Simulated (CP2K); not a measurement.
# MnS under changes of volume

One of the cells (21.464 Å³/atom); the others are scaled copies at fixed shape and fractional positions:

```
Mn S
1.0
     3.95358    0.00000    0.00000
    -1.97679    3.42390    0.00000
     0.00000    0.00000    6.34253
Mn S
2 2
Direct
  0.66667 0.33333 0.49884
  0.33333 0.66667 0.99884
  0.33333 0.66667 0.62615
  0.66667 0.33333 0.12615
```

The cell is a database's computed one.

* Program: CP2K 2026.2
* Functional: PBEsol
* Potentials or basis: GTH_POTENTIALS Mn GTH-PBE-q15; POTENTIAL_UZH S GTH-PBE-q6; TZVP-MOLOPT-SR-GTH, TZVP-MOLOPT-PBE-GTH basis
* Density cutoff: 6803 eV
* k mesh: 8 × 8 × 4
* Occupations: fermi-dirac, width 0.05 eV
* Spin: collinear spin, ferromagnetic start
* Starting moments: [4.0, 4.0, 0.0, 0.0] μB

```tsv
volume (Å³/atom)	energy over the lowest point (meV/atom)	pressure (GPa)	moment (μB per cell)	largest force (eV/Å)
20.176	?	?	?	?
20.606	9.58	2.9	9.80	0.331
21.035	3.15	1.7	9.87	0.307
21.464	0.03	0.5	9.92	0.287
21.893	0.00	-0.7	9.96	0.267
22.323	3.12	-1.8	9.98	0.248
22.752	8.85	-2.9	9.99	0.230
```

Q: What does the run at 20.176 Å³/atom give?

A: Energy over the lowest point 19.61 meV/atom; pressure 4.3 GPa; moment 9.72 μB per cell; largest force 0.355 eV/Å.

Worked out: A Birch-Murnaghan fit of order 3 (a polynomial in V^(-2/3)) to the other rows has its minimum at 21.67 Å³/atom with B0 = V·E''(V) = 58 GPa (rough, since the energies scatter) at fixed shape and positions, which overstates the stiffness. It gives 19.60 meV/atom at 20.176 Å³/atom, against the run's 19.61, and -dE/dV = 4.4 GPa, against 4.3. A parabola through the other rows of the moment, of slope 0.21 μB per Å³/atom there, extrapolates to 9.72 μB, against the run's 9.72.

Energies are extrapolated to zero smearing.

Caveats: the potentials were made for another functional, which shifts forces and pressure; the basis of atomic orbitals isn't converged, which shifts pressures, moduli and gaps; only a ferromagnetic start was run, and an antiferromagnetic order may lie lower in energy.

Run times: 7 timed runs behind this (PBEsol single point; inputs of 4 atoms) needed 21 to 27 s of wall time each (median 25 s), on 4 MPI ranks of Arm Neoverse V1. Launch command: `OMP_NUM_THREADS=1 mpirun -n 4 cp2k.psmp -i mns_eos.inp -o mns_eos.out`. The hosts were shared with other jobs, which can slow a run.
